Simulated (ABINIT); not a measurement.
# MnAu (P4/mmm) in ABINIT: phonons with LDA

Aim: the phonons of MnAu with LDA.

Program: ABINIT 10.8.3 (patched build). These are calculated values, not measurements. Logs are shortened: lines on timing, memory, paths and dates and some standing lists are left out, and cuts for length are marked. The log counts tension as positive stress, the text compression.

## (1) Starting point

Symmetry: P4/mmm, No. 123, tetragonal system. Conventional cell: a = 3.189 Å, b = 3.189 Å, c = 3.310 Å, α = 90.00°, β = 90.00°, γ = 90.00°. Au (site symmetry 4/mmm) has 8 Mn at 2.80 Å and 4 Au at 3.19 Å as nearest neighbours. Mn (site symmetry 4/mmm) has 8 Au at 2.80 Å and 4 Mn at 3.19 Å as nearest neighbours.

The cell comes from a database or a generator and needn't be the stable form of this composition.

## (2) Phonons, LDA, collinear spin, ferromagnetic start

The input, run.abi:

```
# Datasets
ndtset 2

# Pseudopotentials
pp_dirpath "./"
pseudos "Au.upf, Mn.upf"

# Structure
acell 6.0258169367 6.0258169367 6.25473458
rprim
     1.0000000000     0.0000000000     0.0000000000
     0.0000000000     1.0000000000     0.0000000000
     0.0000000000     0.0000000000     1.0000000000
ntypat 2
znucl 79 25
natom 2
typat 1 2
xred
            0.0            0.0            0.0
            1/2            1/2            1/2

# Plane-wave basis
ecut 46.0

# k points
ngkpt 8 8 8
nshiftk 1
shiftk 0.0 0.0 0.0

# Exchange and correlation
ixc 7

# Bands and occupations
nband 26
occopt 3
tsmear 0.1 eV

# Spin
nsppol 2
spinat
     0.0000000000     0.0000000000     0.0000000000
     0.0000000000     0.0000000000     4.0000000000

# SCF cycle
nstep 80

# Output
prteig 0
prtebands 0
prtwf 0
prtden 0
prtpot 0

# Dataset 1: ground state
kptopt1 1
tolvrs1 1.0e-15
prtwf1 1
tolwfr1 1.0e-14
nbdbuf1 4
nline1 6

# Dataset 2: response at q = 0 to atomic displacements
rfphon2 1
rfatpol2 1 2
rfdir2 1 1 1
getwfk2 1
kptopt2 2
nqpt2 1
qpt2 0.0 0.0 0.0
tolvrs2 1.0e-8
```

The input, mrgddb.in:

```
merged_DDB
MnAu
2
runo_DS1_DDB
runo_DS2_DDB
```

The input, anaddb.abi:

```
ddb_filepath "merged_DDB"
output_file "anaddb.abo"
outdata_prefix "ana"
asr 1
chneut 0
dipdip 0
dieflag 0
enunit 0
eivec 1
nph1l 1
qph1l 0.0 0.0 0.0 1.0
```

Potentials or basis: PseudoDojo NC SR LDA v0.4.1 standard.

Started as:

```sh
$ mpirun --bind-to none -np 4 abinit run.abi > log 2>&1
$ mrgddb < mrgddb.in > mrgddb.log 2>&1
$ anaddb anaddb.abi > anaddb.log 2>&1
```

run.abo:

```text
.Version 10.8.3 of ABINIT
 DATASET    1 : space group P4/m m m (#123); Bravais tP (primitive tetrag.)
================================================================================
 Values of the parameters that define the memory need for DATASET  1.
     intxc =       0    ionmov =       0      iscf =       7    lmnmax =       7
     lnmax =       7     mgfft =      40  mpssoang =       4    mqgrid =    3001
     natom =       2  nloc_mem =       1    nspden =       2   nspinor =       1
    nsppol =       2      nsym =      16    n1xccc =    2501    ntypat =       2
    occopt =       3   xclevel =       1
       mpw =        3407          nfft =       64000          nkpt =          75
================================================================================
================================================================================

 DATASET    2 : space group P4/m m m (#123); Bravais tP (primitive tetrag.)
================================================================================
 Values of the parameters that define the memory need for DATASET  2 (RF).
     intxc =       0      iscf =       7    lmnmax =       7     lnmax =       7
     mgfft =      40  mpssoang =       4    mqgrid =    3001     natom =       2
  nloc_mem =       1    nspden =       2   nspinor =       1    nsppol =       2
      nsym =      16    n1xccc =    2501    ntypat =       2    occopt =       3
   xclevel =       1
      nfft =       64000          nkpt =         260
================================================================================
================================================================================

--------------------------------------------------------------------------------
------------- Echo of variables that govern the present computation ------------
--------------------------------------------------------------------------------
 -outvars: echo values of preprocessed input variables --------
            acell      6.0258169367E+00  6.0258169367E+00  6.2547345800E+00 Bohr
              amu      1.96966540E+02  5.49380500E+01
             ecut      4.60000000E+01 Hartree
           getwfk1          0
           getwfk2          1
                       outvar_i_n : Printing only first  50 k-points.
              ixc           7
           jdtset        1    2
                       outvar_i_n : Printing only first  50 k-points.
           kptopt1          1
           kptopt2          2
         kptrlatt        8    0    0      0    8    0      0    0    8
          kptrlen      4.82065355E+01
            natom           2
            nband1         26
            nband2         26
           nbdbuf1          4
           nbdbuf2          2
           ndtset           2
            ngfft          40      40      40
             nkpt1         75
             nkpt2        260
            nline1          6
            nline2          4
             nqpt1          0
             nqpt2          1
           nspden           2
           nsppol           2
            nstep          80
             nsym          16
           ntypat           2
                       prtocc : prtvol=0, do not print more k-points.
                       1.000000  1.000000  1.000000  1.000000  1.000000  1.000000
                       1.000000  1.000000  1.000000  1.000000  1.000000  1.000000
                       1.000000  1.000000  1.000000  1.000000  1.000000  0.000000
                       0.000000  0.000000  0.000000  0.000000  0.000000  0.000000
                       0.000000  0.000000
                       1.000000  1.000000  1.000000  1.000000  1.000000  1.000000
                       1.000000  1.000000  1.000000  1.000000  1.000000  1.000000
                       1.000000  1.000000  1.000000  1.000000  1.000000  0.000000
                       0.000000  0.000000  0.000000  0.000000  0.000000  0.000000
                       0.000000  0.000000
                       1.000000  1.000000  1.000000  1.000000  1.000000  1.000000
                       1.000000  1.000000  1.000000  1.000000  1.000000  1.000000
                       1.000000  1.000000  1.000000  1.000000  1.000000  0.000000
                       0.000000  0.000000  0.000000  0.000000  0.000000  0.000000
                       0.000000  0.000000
                       1.000000  1.000000  1.000000  1.000000  1.000000  1.000000
[... 472 lines left out ...]
                       1.000000  1.000000  1.000000  1.000000  1.000000  1.000000
                       1.000000  1.000000  1.000000  1.000000  1.000000  0.000000
                       0.000000  0.000000  0.000000  0.000000  0.000000  0.000000
                       0.000000  0.000000
                       1.000000  1.000000  1.000000  1.000000  1.000000  1.000000
                       1.000000  1.000000  1.000000  1.000000  1.000000  1.000000
                       1.000000  1.000000  1.000000  1.000000  1.000000  0.000000
                       0.000000  0.000000  0.000000  0.000000  0.000000  0.000000
                       0.000000  0.000000
                       1.000000  1.000000  1.000000  1.000000  1.000000  1.000000
                       1.000000  1.000000  1.000000  1.000000  1.000000  1.000000
                       1.000000  1.000000  1.000000  1.000000  1.000000  0.000000
                       0.000000  0.000000  0.000000  0.000000  0.000000  0.000000
                       0.000000  0.000000
                       prtocc : prtvol=0, do not print more k-points.
           occopt           3
[... 174 lines left out ...]
 Magnetization (Bohr magneton)=  4.04707161E+00
 Total spin up =  1.90235358E+01   Total spin down =  1.49764642E+01
 Eigenvalues (hartree) for nkpt=  75  k points, SPIN UP:
 kpt#   1, nband= 26, wtk=  0.00195, kpt=  0.0000  0.0000  0.0000 (reduced coord)
  -3.50510   -2.55782   -1.71192   -1.71146   -1.71146   -1.42629   -1.42556   -1.42556
   0.06185    0.17283    0.17292    0.23961    0.23961    0.24630    0.31147    0.31739
   0.34436    0.34575    0.34575    0.59469    0.63455    0.63455    0.80142    0.87844
   0.89315    1.02436
      occupation numbers for kpt#   1
   1.00000    1.00000    1.00000    1.00000    1.00000    1.00000    1.00000    1.00000
   1.00000    1.00000    1.00000    1.00000    1.00000    1.00000    1.00000    1.00000
   1.00000    1.00000    1.00000    0.00000    0.00000    0.00000    0.00000    0.00000
   0.00000    0.00000
 prteigrs : prtvol=0 or 1, do not print more k-points.

 Eigenvalues (hartree) for nkpt=  75  k points, SPIN DOWN:
 kpt#   1, nband= 26, wtk=  0.00195, kpt=  0.0000  0.0000  0.0000 (reduced coord)
  -3.50232   -2.42270   -1.70881   -1.70844   -1.70844   -1.28561   -1.28525   -1.28525
   0.07574    0.18459    0.18591    0.25360    0.25360    0.25902    0.42046    0.42634
   0.46230    0.46230    0.46255    0.61373    0.65367    0.65367    0.83477    0.91779
   0.93538    1.03381
      occupation numbers for kpt#   1
   1.00000    1.00000    1.00000    1.00000    1.00000    1.00000    1.00000    1.00000
   1.00000    1.00000    1.00000    1.00000    1.00000    1.00000    0.00197    0.00040
   0.00000    0.00000    0.00000    0.00000    0.00000    0.00000    0.00000    0.00000
   0.00000    0.00000
 prteigrs : prtvol=0 or 1, do not print more k-points.

--- !EnergyTerms
iteration_state     : {dtset: 1, }
comment             : Components of total free energy in Hartree
kinetic             :  9.07712392506233E+01
hartree             :  5.56339494312171E+01
xc                  : -4.32386895465935E+01
Ewald energy        : -1.73712050017420E+02
psp_core            :  7.27421442418146E+00
local_psp           : -1.87581309323547E+02
non_local_psp       : -5.48348656737121E+00
internal            : -2.56336132348910E+02
'-kT*entropy'       : -1.69101545552021E-03
total_energy        : -2.56337823364365E+02
total_energy_eV     : -6.97530752102179E+03
band_energy         : -2.57720045981658E+01
...

 Cartesian components of stress tensor (hartree/bohr^3)
  sigma(1 1)=  4.41128489E-04  sigma(3 2)=  0.00000000E+00
  sigma(2 2)=  4.41128489E-04  sigma(3 1)=  0.00000000E+00
  sigma(3 3)=  4.54583180E-04  sigma(2 1)=  0.00000000E+00

-Cartesian components of stress tensor (GPa)         [Pressure= -1.3110E+01 GPa]
- sigma(1 1)=  1.29784482E+01  sigma(3 2)=  0.00000000E+00
- sigma(2 2)=  1.29784482E+01  sigma(3 1)=  0.00000000E+00
- sigma(3 3)=  1.33742989E+01  sigma(2 1)=  0.00000000E+00

================================================================================
== DATASET  2 ==================================================================

--- !DatasetInfo
iteration_state: {dtset: 2, }
dimensions: {natom: 2, nkpt: 260, mband: 26, nsppol: 2, nspinor: 1, nspden: 2, mpw: 3407, }
cutoff_energies: {ecut:  46.0, pawecutdg:  -1.0, }
electrons: {nelect:   3.40000000E+01, charge:   0.00000000E+00, occopt:   3.00000000E+00, tsmear:   3.67493222E-03, }
meta: {optdriver: 1, rfphon: 1, }
...

 mkfilename : getwfk/=0, take file _WFK from output of DATASET   1.

 Exchange-correlation functional for the present dataset will be:
  LDA: Perdew-Wang 92 LSD fit to Ceperley-Alder data - ixc=7
  J.P.Perdew and Y.Wang, PRB 45, 13244 (1992)

 Real(R)+Recip(G) space primitive vectors, cartesian coordinates (Bohr,Bohr^-1):
 R(1)=  6.0258169  0.0000000  0.0000000  G(1)=  0.1659526  0.0000000  0.0000000
 R(2)=  0.0000000  6.0258169  0.0000000  G(2)=  0.0000000  0.1659526  0.0000000
 R(3)=  0.0000000  0.0000000  6.2547346  G(3)=  0.0000000  0.0000000  0.1598789
 Unit cell volume ucvol=  2.2711235E+02 bohr^3
 Angles (23,13,12)=  9.00000000E+01  9.00000000E+01  9.00000000E+01 degrees
 setup1 : take into account q-point for computing boxcut.

 getcut: wavevector=  0.0000  0.0000  0.0000  ngfft=  40  40  40
         ecut(hartree)=     46.000   => boxcut(ratio)=   2.09463
--------------------------------------------------------------------------------

 ==>  initialize data related to q vector <==

 The list of irreducible perturbations for this q vector is:
    1)    idir= 1    ipert=   1
    2)    idir= 3    ipert=   1
    3)    idir= 1    ipert=   2
    4)    idir= 3    ipert=   2

================================================================================

 The perturbation idir=   2  ipert=   1 is
 symmetric of a previously calculated perturbation.
 So, its SCF calculation is not needed.

 The perturbation idir=   2  ipert=   2 is
 symmetric of a previously calculated perturbation.
 So, its SCF calculation is not needed.

--------------------------------------------------------------------------------
 Perturbation wavevector (in red.coord.)   0.000000  0.000000  0.000000
 Perturbation : displacement of atom   1   along direction   1
 Found     4 symmetries that leave the perturbation invariant.
 symkpt : the number of k-points, thanks to the symmetries,
 is reduced to   125 .
[... 229 lines left out ...]
 2DEtotal=    0.1227454358E+01 Ha. Also 2DEtotal=    0.334007346405E+02 eV
    (2DErelax=   -9.9166325222E+03 Ha. 2DEnonrelax=    9.9178599765E+03 Ha)
    (  non-var. 2DEtotal :    1.2274432163E+00 Ha)

================================================================================

 ---- first-order wavefunction calculations are completed ----

 ==> Compute Derivative Database <==

  Dynamical matrix, in cartesian coordinates,
   if specified in the inputs, asr has been imposed
     j1       j2             matrix element
  dir pert dir pert     real part    imaginary part

   1    1   1    1         0.0290982107         0.0000000000
   1    1   1    2        -0.0290982107         0.0000000000

   2    1   2    1         0.0290982107         0.0000000000
   2    1   2    2        -0.0290982107         0.0000000000
[... 10 lines left out ...]
   3    2   3    1        -0.0313580448         0.0000000000
   3    2   3    2         0.0313580448         0.0000000000

  Phonon wavevector (reduced coordinates) :  0.00000  0.00000  0.00000
 Phonon energies in Hartree :
   0.000000E+00  0.000000E+00  0.000000E+00  6.095896E-04  6.095896E-04
   6.328190E-04
 Phonon frequencies in cm-1    :
   0.000000E+00  0.000000E+00  0.000000E+00  1.337894E+02  1.337894E+02
   1.388877E+02

== END DATASET(S) ==============================================================
================================================================================

 -outvars: echo values of variables after computation  --------
            acell      6.0258169367E+00  6.0258169367E+00  6.2547345800E+00 Bohr
           etotal1    -2.5633782336E+02
           etotal2     1.2274543582E+00
            fcart1    -0.0000000000E+00 -0.0000000000E+00 -0.0000000000E+00
                      -0.0000000000E+00 -0.0000000000E+00 -0.0000000000E+00
            fcart2     0.0000000000E+00  0.0000000000E+00  0.0000000000E+00
                       0.0000000000E+00  0.0000000000E+00  0.0000000000E+00
           strten1     4.4112848889E-04  4.4112848889E-04  4.5458318037E-04
                       0.0000000000E+00  0.0000000000E+00  0.0000000000E+00
           strten2     0.0000000000E+00  0.0000000000E+00  0.0000000000E+00
                       0.0000000000E+00  0.0000000000E+00  0.0000000000E+00
           xangst      0.0000000000E+00  0.0000000000E+00  0.0000000000E+00
                       1.5943624989E+00  1.5943624989E+00  1.6549314989E+00
             xred      0.0000000000E+00  0.0000000000E+00  0.0000000000E+00
                       5.0000000000E-01  5.0000000000E-01  5.0000000000E-01
 Calculation completed.
```

Wall time 14 min (4 MPI ranks of Intel Xeon Platinum 8488C (Sapphire Rapids), shared host); peak memory 1.4 GiB.

Results:

* Free energy: -6975.3075 eV
* Pressure: -13.1 GPa
* Band gap on the k mesh: none (metal or under the smearing width)
* Net moment: 4.05 μB per cell
* Site moments: Au +0.10; Mn +3.64 μB
* Highest phonon frequency at Γ: 139 cm⁻¹

Stress tensor (GPa, compression positive):
```
-12.98   0.00   0.00
  0.00 -12.98   0.00
  0.00   0.00 -13.37
```

Phonon frequencies in cm⁻¹ (negative: imaginary):
| q point | frequencies |
| --- | --- |
| (0.000, 0.000, 0.000) | 0 0 0 134 134 139 |

Caveat: the cell is more than 3 GPa from zero pressure, which shifts response properties.
